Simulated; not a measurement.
A plane-wave DFT run (scalar-relativistic PAW potentials unless the input names others): input and command.

```yaml
crystal:
  lattice:
    - [2.8578575428, 0.0, 0.0]
    - [-1.4289287714, 2.4749772324, 0.0]
    - [0.0, 0.0, 24.3337236498]
  atoms:
    - { symbol: Al, position: [0.6666666667, 0.3333333333, 0.3066169705], spin: 2.0 }
    - { symbol: Al, position: [0.3333333333, 0.6666666667, 0.4039012806] }
    - { symbol: Al, position: [0.0, 0.0, 0.5] }
    - { symbol: Al, position: [0.6666666667, 0.3333333333, 0.596098718] }
    - { symbol: Al, position: [0.3333333333, 0.6666666667, 0.6933830309] }
basis:
  ecutwfc: 420
kpoints:
  mp_grid: { grid: [12, 12, 1] }
hamiltonian:
  xc: pbe
scf:
  occupations: { method: gaussian, width: 0.1 }
  max_iter: 60
output:
  forces: true
  eigenvalues: true
efield:
  axis: 3
  dipole_correction: true
  ramp_width: 0.04
```

```bash
dft run input.yaml --threads 4 --pin off --max-ram 8192MiB --backend cpu --events-out ev --progress --plain --runs-dir out
```

Problem. What is wrong with this input?

Solution. The program refuses it, because of a moment without spin polarisation (crystal.atoms[0].spin: not typed → 2.0). Without that key it is accepted.

Abridged log:
```
Error: inconsistent input (magnetization.spin_polarized): false but per-atom `spin:`, `per_species`, `initial_magnetization`, `magnetic_field`, or `spin_locking` is set
```